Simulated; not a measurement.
**MnSe under changes of volume**

One of the cells (20.443 Å³/atom); the others are scaled copies at fixed shape and fractional positions:

```
Se Mn
1.0
     0.00000    2.73429    2.73429
     2.73429    0.00000    2.73429
     2.73429    2.73429    0.00000
Se Mn
1 1
Direct
  0.50000 0.50000 0.50000
  0.00000 0.00000 0.00000
```

The cell is a database's computed one.

| Item | Value |
| --- | --- |
| Program | unnamed code |
| Functional | r2SCAN |
| Potentials or basis | all-electron LAPW, scalar-relativistic |
| Cutoff | 232 eV (chosen from the basis error) |
| Basis error allowed | 0.001 eV/atom |
| k mesh | 8 × 8 × 8 |
| Occupations | fermi-dirac, width 0.05 eV |
| Spin | collinear spin, ferromagnetic start |
| Starting moments | [0.0, 4.0] μB |

```tsv
volume (Å³/atom)	energy over the lowest point (meV/atom)	pressure (GPa)	moment (μB per cell)
19.216	17.72	4.7	4.95
19.625	7.58	3.0	4.96
20.034	1.90	1.4	4.98
20.443	0.00	0.0	4.99
20.851	1.69	-1.4	5.00
21.260	6.73	-2.6	5.00
21.669	?	?	?
```

What does the run at 21.669 Å³/atom give?

Energy over the lowest point 14.90 meV/atom; pressure -3.8 GPa; moment 5.00 μB per cell.

Worked out: A Birch-Murnaghan fit of order 3 (a polynomial in V^(-2/3)) to the other rows has its minimum at 20.44 Å³/atom with B0 = V·E''(V) = 70 GPa and B' = 3.5. It gives 14.71 meV/atom at 21.669 Å³/atom, against the run's 14.90, and -dE/dV = -3.7 GPa, against -3.8. A straight line through the other rows of the moment, of slope 0.0266 μB per Å³/atom, extrapolates to 5.02 μB, against the run's 5.00.

Energies are extrapolated to zero smearing.

Caveats: a cell with one magnetic atom can't hold antiferromagnetic order, which such compounds often take.

Run times: 7 timed runs behind this (r2SCAN single point; inputs of 2 atoms) took 18 to 21 s of wall time each (median 18 s), on 2 threads of Arm Neoverse V2. Launch command: `dft run input.yaml --threads 2 --pin off --max-ram 6144MiB --backend cpu --events-out ev --progress --plain --runs-dir out`. The hosts were shared, so the times are rough. The program was a development build.
